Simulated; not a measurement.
## SiO2 and a variant

Base: a computed structure from the Materials Project (it need not be an observed phase), its atoms then relaxed with PBE in this cell.

```cif
data_SiO2
_symmetry_space_group_name_H-M 'I-43m'
_symmetry_Int_Tables_number 217
_cell_length_a 8.9170
_cell_length_b 8.9170
_cell_length_c 8.9170
_cell_angle_alpha 90.000
_cell_angle_beta 90.000
_cell_angle_gamma 90.000
loop_
_atom_site_label
_atom_site_type_symbol
_atom_site_symmetry_multiplicity
_atom_site_Wyckoff_symbol
_atom_site_fract_x
_atom_site_fract_y
_atom_site_fract_z
Si Si 12 d 0.2500 0.0000 0.5000
O O 24 g 0.8538 0.1462 0.5326
```

One atom of each set is listed; the run and its k-mesh use a cell of 18 atoms with edges of 7.72, 7.72, 7.72 Å.

All values are calculated (DFT, PBE, plane waves and PAW (field gradients read without the response of the frozen cores, which leaves them typically 4 to 6 % off), scalar-relativistic, 420 eV cutoff, Γ-centred 4×4×4 k-points, Fermi–Dirac smearing 0.02 eV), not measured.

Question: Variant: atom 14 (O) replaced by S, ions relaxed, the cell held. What happens to the gradients (10²¹ V/m²)?

Answer: 

```
site  atoms alike  V_zz base  η base  V_zz variant  η variant
 Si1            2      -0.73    0.00         -1.32       0.43
 Si2            2      -0.73    0.00         -0.35       0.67
 Si4            2      -0.73    0.00          1.16       0.21
  O7            2      10.41    0.12         11.00       0.04
  O8            2      10.41    0.12         10.17       0.21
  O9            2      10.41    0.12         10.14       0.28
 O10            2      10.41    0.12         10.09       0.18
 O11            1      10.41    0.12         10.85       0.06
 O13            2      10.41    0.12         10.50       0.12
 O14            1      10.41    0.12      S -13.48       0.72
```

The largest change of V_zz along a kept axis among the elements kept is on Si1, from -0.73 to -1.32. The whole tensor moves most on O13, by 3.08 along its most changed direction. In per cent, |V_zz| changes by -51 to +82 on Si, -3 to +6 on O (all sites that start above 0.5, bar those whose gradient vanishes or changes sign or whose main axis turns by over 40°). Where |V_zz| stays above 0.1 and the axes keep their order, η moves most on Si2, from 0.00 to 0.67. On O13 V_xx and V_yy change places (or their axes turn by over 50°), so the two values of η hide a larger change. On Si4 the largest principal value lies along another axis in the second run, so the two V_zz can't be compared directly. The number of symmetry-distinct sites goes from 2 to 10.

The relaxation keeps the symmetry of the start, which can hold atoms on axes and η at zero.

Timing: of two timed runs behind this (inputs of 18 atoms), the shorter took 29 s of wall time and the longer 3.5 min, on one thread of AMD EPYC 9R14 (Zen 4). Launch command: `dft run input.yaml --threads 1 --pin off --max-ram 3072MiB --backend cpu --events-out ev --progress --plain --runs-dir out`. The hosts were shared with other jobs. The program was a development build.
